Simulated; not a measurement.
A calculation with the unnamed code. Plane-wave DFT: an element X is put into a periodic supercell of the crystal below and the atoms relax. X is one of the candidates, and is told by the neutral defect's formation energy over the elements (uncorrected), its moments where the run had spin, and its relaxed neighbours, eight at most.

```
cell
1.0
     0.0000    3.5065    3.5065
     3.5065    0.0000    3.5065
     3.5065    3.5065    0.0000
Ag Cu Yb
1 4 1
Direct
  0.2500 0.2500 0.2500
  0.6243 0.1271 0.6243
  0.6243 0.6243 0.1271
  0.6243 0.6243 0.6243
  0.1271 0.6243 0.6243
  0.0000 0.0000 0.0000
```

| quantity | value |
| --- | --- |
| host atoms in supercell | 24 |
| functional | PBEsol |
| wave cutoff | 420 eV |
| k mesh | 3, 3, 3 |
| k shift | 0, 0, 0 mesh steps |
| gaussian smearing | 0.05 eV |
| start displacement | 0 angstrom |
| electrons started on | no chosen atoms |
| candidate elements | Li, N, Mn, Zr, Nb, In |
| found formation energy | 0.782 eV |
| found moment change of cell | 2.65 muB |
| found absolute moment of cell | 4.69 muB |
| found largest move from host sites | 0.033 angstrom |
| found added atom moment | 3.09 muB |

```
supercell vector  supercell times a (host cell vectors)  supercell times b (host cell vectors)  supercell times c (host cell vectors)
               A                                     -1                                      1                                     -1
               B                                     -1                                      1                                      1
               C                                      1                                      1                                     -1
```

```tsv
change element	change kind	change place a (host cell vectors)	change place b (host cell vectors)	change place c (host cell vectors)
X	on Cu	-1.3757	2.1271	-0.3757
```

```tsv
found neighbour element	found neighbour distance (angstrom)
Cu	2.473
Cu	2.473
Cu	2.473
Cu	2.492
Cu	2.492
Cu	2.492
Ag	2.886
Ag	2.886
```

Task: Which element is X?

Result: Mn.

Caveats: 4f shell without a U, which puts 4f levels too near the Fermi level; the atoms kept the symmetry of the start, so a distorted state could lie lower; the supercell is small.

Wall time of the runs: PBEsol single point (24 atoms), 12 s; PBEsol cell relaxation (6 atoms), 19 s; PBEsol relaxation (24 atoms), 4.1 min. They ran on 8 threads of Arm Neoverse V2. Launch command: `dft run input.yaml --threads 8 --pin off --max-ram 14336MiB --backend cpu --events-out ev --progress --plain --runs-dir out`. This isn't a like-for-like benchmark. The machines were shared with other jobs. The program was a development build.
